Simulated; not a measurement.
Input for the program (plane-wave DFT, PAW):

```yaml
crystal:
  lattice:
    - [-2.7583990742, 2.7583990742, 6.1369614362]
    - [2.7583990742, -2.7583990742, 6.1369614362]
    - [2.7583990742, 2.7583990742, -6.1369614362]
  atoms:
    - { symbol: Mo, position: [0.25, 0.75, 0.5] }
    - { symbol: Mo, position: [0.5, 0.5, 0.0] }
    - { symbol: Pb, position: [0.75, 0.25, 0.5] }
    - { symbol: Pb, position: [0.0, 0.0, 0.0] }
    - { symbol: O, position: [0.0309650439, 0.9036699297, 0.596685392] }
    - { symbol: O, position: [0.6536699297, 0.5569845377, 0.3727048858] }
    - { symbol: O, position: [0.3069845377, 0.4342796519, 0.403314608] }
    - { symbol: O, position: [0.1842796519, 0.2809650439, 0.6272951142] }
    - { symbol: O, position: [0.7190349561, 0.3463300703, 0.903314608] }
    - { symbol: O, position: [0.0963300703, 0.6930154623, 0.1272951142] }
    - { symbol: O, position: [0.4430154623, 0.8157203481, 0.096685392] }
    - { symbol: O, position: [0.5657203481, 0.9690349561, 0.8727048858] }
basis:
  ecutwfc: 420
kpoints:
  mp_grid: { grid: [6, 6, 6] }
hamiltonian:
  xc: pbe
  dispersion: d3bj
scf:
  occupations: { method: gaussian, width: 0.02 }
output:
  forces: true
  stress: true
  eigenvalues: true
relax:
  adjacent_minimum: "off"
  f_tol: 0.01
  max_steps: 30
  cell: { stress_tol: 0.1, fix: [volume] }
```

Launched with
```bash
dft run input.yaml --threads 2 --pin off --max-ram 5120MiB --backend cpu --events-out ev --progress --plain --runs-dir out
```

Level of theory: DFT PBE+D3(BJ), scalar-relativistic, plane waves, PAW.

Abridged output:

```
Pseudopotentials: kind: paw
Pseudopotential: Mo, paw, valence charge 14, recommended cutoff 420 eV (normal)
Pseudopotential: Pb, paw, valence charge 14, recommended cutoff 420 eV (normal)
Pseudopotential: O, paw, valence charge 6, recommended cutoff 420 eV (normal)
Functional definition: PBE
Crystal: 12 atoms, lattice volume = 186.779 Å³
Basis set: ecut = 420 eV, 3605 PW (Γ), exchange–correlation on 100×100×100 points (8 copies of the dense FFT grid, shifted against one another)
Bands: 64, of which v1, the nominal top of the filled ones, is band 52 counted from 1 (51 counted from 0)
Symmetry: 8 space group operations
Space group: I41/a (ITA 88), of the structure as read, at distance tolerance 5.7e-5 Å
k-points: 36 of 216
Initial density: superposition of atomic densities (neutral atoms: chi_scale 0, normalization atom), corrected by the library's trained network
Initial wavefunctions: pseudopotential atomic-orbital guess
Functional: x = pbe(κ = 0.804, μ = 0.21951497), c = pbe(β = 0.06672455)
SCF iter   1: F=—  HF=-38269.181450 eV  |F-HF|=—  |Δ(HF+E_count)|=         —  Δρ=1.26e-3  dr2=1.78e-3  ethr=1.77e-3  ⟨swp⟩=6.0  Hψ=9548  notcnv=0
SCF iter   2: F=—  HF=-38269.182948 eV  |F-HF|=—  |Δ(HF+E_count)|=   1.50e-3  Δρ=6.79e-4  dr2=4.62e-4  ethr=1.71e-6  ⟨swp⟩=2.0  Hψ=4681  notcnv=0  defer=89
SCF iter   3: F=—  HF=-38269.183368 eV  |F-HF|=—  |Δ(HF+E_count)|=   4.20e-4  Δρ=3.90e-4  dr2=1.33e-4  ethr=4.44e-7  ⟨swp⟩=2.0  Hψ=2879  notcnv=0  defer=89
SCF iter   4: F=—  HF=-38269.183613 eV  |F-HF|=—  |Δ(HF+E_count)|=   2.45e-4  Δρ=1.67e-4  dr2=2.66e-5  ethr=1.28e-7  ⟨swp⟩=2.0  Hψ=2927  notcnv=0  defer=89
SCF iter   5: F=—  HF=-38269.183680 eV  |F-HF|=—  |Δ(HF+E_count)|=   6.66e-5  Δρ=4.71e-5  dr2=4.27e-6  ethr=2.56e-8  ⟨swp⟩=2.0  Hψ=2957  notcnv=0  defer=89
SCF iter   6: F=—  HF=-38269.183687 eV  |F-HF|=—  |Δ(HF+E_count)|=   7.04e-6  Δρ=9.05e-6  dr2=2.48e-7  ethr=4.10e-9  ⟨swp⟩=2.4  Hψ=3559  notcnv=0  defer=89
SCF iter   7: F=-38269.183687 eV  HF=-38269.183687 eV  |F-HF|=1.05e-8  |Δ(HF+E_count)|=   4.18e-7  Δρ=3.39e-6  dr2=2.16e-8  ethr=9.62e-11  ⟨swp⟩=9.1  Hψ=9756  notcnv=0
WARN: dispersion: an atom stands within reach of a switch of its C6 between two reference coordination numbers of its element: through that C6 alone, e_disp changes by 0.025 eV or more while the distances to its neighbours run over a stretch of 0.05 Å that contains this geometry (sites counted from 0 in the run's list of atoms or, in a supercell that it derives, in that cell's: here a list of 12) — site 2 (Pb): coordination number 3.985 (about 3.29 to 4.68 with every neighbour 0.05 Å farther or nearer), switch near 3.409 between the references 3.910 (weight 0.99) and 2.908 (weight 0.01), e_disp changing by some 0.04 eV; site 3 (Pb): coordination number 3.985 (about 3.29 to 4.68 with every ne ...
SCF 1 converged in 7 iterations: F = -38269.183687 eV  dr2 = 2.16e-8
relax step   1: F+E_penalty+E_count = -38269.18368731 eV  Δ(F+E_penalty+E_count) = +0.000e0 eV  max|allowed force component| = 4.477e-1 eV/Å  Δτ_max = 0.0000 Å  P = -4.010 GPa  Ω = 186.779 Å³  fix = [volume]  reactions: volume -4.010 GPa (7 SCF iters, dr2 threshold 1.00e-7 eV, accepted)
Basis set: ecut = 420 eV, 3597 PW (Γ), exchange–correlation on 100×100×100 points (8 copies of the dense FFT grid, shifted against one another)
Initial density: handed on by an earlier stage of this run
Initial wavefunctions: those handed on with the density
SCF iter   1: F=—  HF=-38269.228291 eV  |F-HF|=—  |Δ(HF+E_count)|=         —  Δρ=2.35e-3  dr2=1.44e-2  ethr=1.25e-5  ⟨swp⟩=3.8  Hψ=10010  notcnv=0  defer=2
SCF iter   2: F=—  HF=-38269.225183 eV  |F-HF|=—  |Δ(HF+E_count)|=   3.11e-3  Δρ=1.03e-3  dr2=1.78e-3  ethr=1.25e-5  ⟨swp⟩=3.3  Hψ=3650  notcnv=0  defer=6
SCF iter   3: F=—  HF=-38269.224876 eV  |F-HF|=—  |Δ(HF+E_count)|=   3.07e-4  Δρ=5.44e-4  dr2=5.86e-4  ethr=1.71e-6  ⟨swp⟩=2.0  Hψ=3434  notcnv=0  defer=6
SCF iter   4: F=—  HF=-38269.224819 eV  |F-HF|=—  |Δ(HF+E_count)|=   5.64e-5  Δρ=2.44e-4  dr2=1.22e-4  ethr=5.63e-7  ⟨swp⟩=2.0  Hψ=3384  notcnv=0  defer=6
SCF iter   5: F=—  HF=-38269.224809 eV  |F-HF|=—  |Δ(HF+E_count)|=   1.04e-5  Δρ=6.27e-5  dr2=1.02e-5  ethr=1.17e-7  ⟨swp⟩=2.8  Hψ=3907  notcnv=0  defer=6
SCF iter   6: F=-38269.224811 eV  HF=-38269.224811 eV  |F-HF|=1.67e-7  |Δ(HF+E_count)|=   1.98e-6  Δρ=9.41e-6  dr2=2.43e-7  ethr=1.15e-9  ⟨swp⟩=5.6  Hψ=10971  notcnv=0
WARN: dispersion: an atom stands within reach of a switch of its C6 between two reference coordination numbers of its element: through that C6 alone, e_disp changes by 0.025 eV or more while the distances to its neighbours run over a stretch of 0.05 Å that contains this geometry (sites counted from 0 in the run's list of atoms or, in a supercell that it derives, in that cell's: here a list of 12) — site 2 (Pb): coordination number 3.911 (about 3.22 to 4.60 with every neighbour 0.05 Å farther or nearer), switch near 3.409 between the references 3.910 (weight 0.98) and 2.908 (weight 0.02), e_disp changing by some 0.05 eV; site 3 (Pb): coordination number 3.911 (about 3.22 to 4.60 with every ne ...
SCF 2 converged in 6 iterations: F = -38269.224811 eV  dr2 = 2.43e-7
relax step   2: F+E_penalty+E_count = -38269.22481089 eV  Δ(F+E_penalty+E_count) = -4.112e-2 eV  max|allowed force component| = 6.004e-2 eV/Å  Δτ_max = 0.0205 Å  P = -1.818 GPa  Ω = 186.779 Å³  energy of the carried Pulay correction = -1.000e-16 eV  fix = [volume]  reactions: volume -1.818 GPa (6 SCF iters, dr2 threshold 1.20e-6 eV, accepted)
SCF iter   1: F=—  HF=-38269.225545 eV  |F-HF|=—  |Δ(HF+E_count)|=         —  Δρ=3.55e-4  dr2=3.37e-4  ethr=3.06e-7  ⟨swp⟩=4.8  Hψ=9369  notcnv=0  defer=2
SCF iter   2: F=—  HF=-38269.225480 eV  |F-HF|=—  |Δ(HF+E_count)|=   6.57e-5  Δρ=1.60e-4  dr2=4.32e-5  ethr=3.06e-7  ⟨swp⟩=2.1  Hψ=2988  notcnv=0
SCF iter   3: F=—  HF=-38269.225489 eV  |F-HF|=—  |Δ(HF+E_count)|=   9.30e-6  Δρ=7.75e-5  dr2=1.29e-5  ethr=4.15e-8  ⟨swp⟩=2.0  Hψ=3220  notcnv=0
SCF iter   4: F=—  HF=-38269.225488 eV  |F-HF|=—  |Δ(HF+E_count)|=   8.88e-7  Δρ=3.96e-5  dr2=3.14e-6  ethr=1.24e-8  ⟨swp⟩=2.0  Hψ=3538  notcnv=0
SCF iter   5: F=-38269.225488 eV  HF=-38269.225488 eV  |F-HF|=4.27e-8  |Δ(HF+E_count)|=   1.99e-7  Δρ=8.63e-6  dr2=1.76e-7  ethr=2.17e-10  ⟨swp⟩=7.8  Hψ=13637  notcnv=0
WARN: dispersion: an atom stands within reach of a switch of its C6 between two reference coordination numbers of its element: through that C6 alone, e_disp changes by 0.025 eV or more while the distances to its neighbours run over a stretch of 0.05 Å that contains this geometry (sites counted from 0 in the run's list of atoms or, in a supercell that it derives, in that cell's: here a list of 12) — site 2 (Pb): coordination number 3.894 (about 3.21 to 4.58 with every neighbour 0.05 Å farther or nearer), switch near 3.409 between the references 3.910 (weight 0.98) and 2.908 (weight 0.02), e_disp changing by some 0.05 eV; site 3 (Pb): coordination number 3.894 (about 3.21 to 4.58 with every ne ...
SCF 3 converged in 5 iterations: F = -38269.225488 eV  dr2 = 1.76e-7
relax step   3: F+E_penalty+E_count = -38269.22548796 eV  Δ(F+E_penalty+E_count) = -6.771e-4 eV  max|allowed force component| = 9.852e-3 eV/Å  Δτ_max = 0.0027 Å  P = -1.490 GPa  Ω = 186.779 Å³  energy of the carried Pulay correction = -1.000e-16 eV  fix = [volume]  reactions: volume -1.490 GPa (5 SCF iters, dr2 threshold 2.25e-7 eV, accepted)
Initial wavefunctions: pseudopotential atomic-orbital guess (no wavefunctions were taken with the density)
SCF iter   1: F=—  HF=-38269.225468 eV  |F-HF|=—  |Δ(HF+E_count)|=         —  Δρ=3.05e-5  dr2=2.78e-7  ethr=1.61e-7  ⟨swp⟩=3.1  Hψ=15411  notcnv=0
SCF iter   2: F=—  HF=-38269.225496 eV  |F-HF|=—  |Δ(HF+E_count)|=   2.85e-5  Δρ=1.59e-5  dr2=9.04e-8  ethr=2.67e-10  ⟨swp⟩=2.0  Hψ=4172  notcnv=0
SCF iter   3: F=—  HF=-38269.225502 eV  |F-HF|=—  |Δ(HF+E_count)|=   5.37e-6  Δρ=6.23e-6  dr2=7.16e-8  ethr=8.69e-11  ⟨swp⟩=2.0  Hψ=3888  notcnv=0
SCF iter   4: F=—  HF=-38269.225502 eV  |F-HF|=—  |Δ(HF+E_count)|=   1.32e-7  Δρ=1.77e-6  dr2=3.72e-9  ethr=6.88e-11  ⟨swp⟩=2.0  Hψ=3041  notcnv=0
SCF iter   5: F=-38269.225502 eV  HF=-38269.225502 eV  |F-HF|=2.77e-9  |Δ(HF+E_count)|=   4.24e-8  Δρ=4.86e-7  dr2=2.62e-10  ethr=1.00e-12  ⟨swp⟩=3.0  Hψ=8996  notcnv=0
WARN: dispersion: an atom stands within reach of a switch of its C6 between two reference coordination numbers of its element: through that C6 alone, e_disp changes by 0.025 eV or more while the distances to its neighbours run over a stretch of 0.05 Å that contains this geometry (sites counted from 0 in the run's list of atoms or, in a supercell that it derives, in that cell's: here a list of 12) — site 2 (Pb): coordination number 3.894 (about 3.21 to 4.58 with every neighbour 0.05 Å farther or nearer), switch near 3.409 between the references 3.910 (weight 0.98) and 2.908 (weight 0.02), e_disp changing by some 0.05 eV; site 3 (Pb): coordination number 3.894 (about 3.21 to 4.58 with every ne ...
SCF 4 converged in 5 iterations: F = -38269.225502 eV  dr2 = 2.62e-10
SCF converged after 5 iterations
Free energy (F): -38269.225502 eV
Harris-Foulkes:  -38269.225502 eV  (|F-HF|=2.77e-9)
Internal energy: -38269.225502 eV  (E = F + TS)
E sigma→0 (E₀):  -38269.225502 eV
Fermi energy:    8.114599 eV
--- Per-component energies (eV) ---
  E_band       = -684.908346
  E_kinetic    = 2838.095748
  E_local      = -7995.245573  (includes V_loc(G=0)·N_el)
  E_nonlocal   = 1365.324831
  E_hartree    = 2899.700701
  E_xc         = -1394.451176
  E_vxc        = -1468.690956  (∫ρ·V_xc dr)
  E_paw        = -28465.898940  (= ΣΔE_a)
  E_vpaw       = -1223.812889  (= ΣTr[D̂ρ^β])
  E_aug_tail   = 0.019797  (compensation charges beyond the density's cutoff)
  E_ewald      = -7514.234917
  E_disp       = -2.535974  (pairwise vdW)
  E_smearing   =  0.000000  (= −TS)
--- Forces (eV/Å), atoms counted from 1 ---
  atom   1  Mo     0.00000000     0.00000000     0.00000000
  atom   2  Mo     0.00000000     0.00000000     0.00000000
  atom   3  Pb     0.00000000     0.00000000     0.00000000
  atom   4  Pb     0.00000000     0.00000000     0.00000000
  atom   5  O      0.00982976    -0.00079488    -0.00189236
  atom   6  O      0.00079488     0.00982976    -0.00189236
  atom   7  O     -0.00982976     0.00079488    -0.00189236
  atom   8  O     -0.00079488    -0.00982976    -0.00189236
  atom   9  O     -0.00982976     0.00079488     0.00189236
  atom  10  O     -0.00079488    -0.00982976     0.00189236
  atom  11  O      0.00982976    -0.00079488     0.00189236
  atom  12  O      0.00079488     0.00982976     0.00189236
--- Stress (GPa, compression-positive) ---
       -1.491304       0.000000       0.000000
        0.000000      -1.491304       0.000000
        0.000000       0.000000      -1.491765
  P = ⅓ Tr σ = -1.4915 GPa (-14.915 kbar)
--- Band table (eV; the first three rows and the last of 36) ---
  k-point 0: bands = ["-54.4524", "-54.4517", "-28.7501", "-28.7501", "-28.7472", "-28.7472", "-28.7193", "-28.7050", "-10.4822", "-9.8553", "-9.8449", "-9.8219", "-9.7477", "-9.7477", "-9.6018", "-9.6018", "-8.4884", "-8.4837", "-8.4478", "-8.4444", "-8.3887", "-8.3887", "-8.3463", "-8.3225", "-8.3225", "-8.2664", "-0.0051", "0.2118", "1.7481", "2.3328", "2.3328", "2.4010", "2.7593", "2.9125", "2.9125", "3.1743", "3.3538", "3.8176", "4.1111", "4.3023", "4.3023", "4.8049", "5.1716", "5.1716", "5.2414", "5.2414", "5.4519", "5.5196", "5.8894", "6.0804", "6.0859", "6.0859", "9.8442", "10.2468", "10.5454", "10.7034", "11.8553", "11.8791", "11.9376", "11.9376", "11.9793", "11.9793", "12.6896", "1 ...
  k-point 1: bands = ["-54.4524", "-54.4517", "-28.7501", "-28.7500", "-28.7476", "-28.7474", "-28.7182", "-28.7058", "-10.4071", "-9.9025", "-9.8460", "-9.7935", "-9.7862", "-9.7275", "-9.6243", "-9.6093", "-8.4870", "-8.4842", "-8.4509", "-8.4469", "-8.4063", "-8.3976", "-8.3400", "-8.3281", "-8.3134", "-8.2642", "0.0471", "0.1064", "1.8775", "2.0695", "2.5136", "2.5556", "2.6708", "2.9226", "2.9885", "3.2113", "3.4671", "3.4810", "3.9593", "4.3661", "4.5579", "4.8343", "5.0215", "5.1386", "5.2468", "5.3112", "5.5426", "5.5478", "5.8306", "5.9349", "6.0756", "6.2552", "9.8992", "10.2398", "10.2426", "10.4652", "11.3932", "11.5521", "11.8877", "11.9188", "12.2153", "12.3496", "12.5245", "12 ...
  k-point 2: bands = ["-54.4522", "-54.4519", "-28.7500", "-28.7495", "-28.7486", "-28.7481", "-28.7152", "-28.7081", "-10.2496", "-10.0280", "-9.8501", "-9.7939", "-9.7527", "-9.6888", "-9.6717", "-9.6431", "-8.4847", "-8.4843", "-8.4580", "-8.4426", "-8.4299", "-8.4148", "-8.3308", "-8.3278", "-8.3026", "-8.2795", "0.0247", "0.1758", "1.9481", "2.0986", "2.2063", "2.3899", "2.9689", "3.1271", "3.1319", "3.1988", "3.3309", "3.5595", "3.9583", "4.1227", "4.4688", "4.8197", "4.9125", "5.0353", "5.1801", "5.4988", "5.5787", "5.6117", "5.6456", "5.9641", "6.0382", "6.6801", "9.8679", "10.1332", "10.2574", "10.5582", "11.0468", "11.5306", "11.5387", "11.7245", "12.2868", "12.3216", "12.4994", "1 ...
  k-point 35: bands = ["-54.4520", "-54.4520", "-28.7525", "-28.7525", "-28.7448", "-28.7448", "-28.7122", "-28.7122", "-10.2215", "-10.2215", "-9.7929", "-9.7929", "-9.7602", "-9.7602", "-9.5862", "-9.5862", "-8.4874", "-8.4874", "-8.4541", "-8.4541", "-8.4323", "-8.4323", "-8.2930", "-8.2930", "-8.2804", "-8.2804", "-0.0325", "-0.0325", "2.2296", "2.2296", "2.5585", "2.5585", "3.0073", "3.0073", "3.0617", "3.0617", "3.6843", "3.6843", "4.2150", "4.2150", "4.3370", "4.3370", "4.7685", "4.7685", "5.0062", "5.0062", "5.7979", "5.7979", "5.8406", "5.8406", "6.0040", "6.0040", "10.4003", "10.4003", "10.4318", "10.4318", "11.2775", "11.2775", "12.4361", "12.4361", "12.5697", "12.5697", "12.8021" ...
--- Relaxed structure (3 steps of the walk, 3 accepted, 1 SCFs on fresh bases) ---
  F+E_penalty+E_count = -38269.22550180 eV   max|allowed force component| = 9.830e-3 eV/Å   (the final SCF, on the basis selected at the relaxed cell)
  cell:  # Å, volume = 186.7788 Å³
    - [-2.75418833, 2.75418833, 6.15574077]
    - [2.75418833, -2.75418833, 6.15574077]
    - [2.75418833, 2.75418833, -6.15574077]
  atoms:
    - { symbol: Mo, position: [0.25, 0.75000000, 0.50000000] }
    - { symbol: Mo, position: [0.50000000, 0.50000000, 0.0] }
    - { symbol: Pb, position: [0.75000000, 0.25, 0.50000000] }
    - { symbol: Pb, position: [0.0, 0.0, 0.0] }
    - { symbol: O, position: [0.03493354, 0.90398986, 0.59906547] }
    - { symbol: O, position: [0.65398986, 0.55492439, 0.36905631] }
    - { symbol: O, position: [0.30492439, 0.43586807, 0.40093452] }
    - { symbol: O, position: [0.18586807, 0.28493354, 0.63094368] }
    - { symbol: O, position: [0.71506645, 0.34601013, 0.90093452] }
    - { symbol: O, position: [0.09601013, 0.69507560, 0.13094368] }
    - { symbol: O, position: [0.44507560, 0.81413192, 0.09906547] }
    - { symbol: O, position: [0.56413192, 0.96506645, 0.86905631] }
```

The relaxation met its thresholds.

It took 39 s on 2 threads of Intel(R) Xeon(R) Platinum 8488C (Sapphire Rapids), on a shared host, peak memory 0.79 GiB.

Spin–orbit coupling is left out, which can shift energies with elements as heavy as these. An atom lies near a switch of its D3 coefficient C6 between reference coordination numbers, so the dispersion energy changes steeply there and can make or shift the minimum.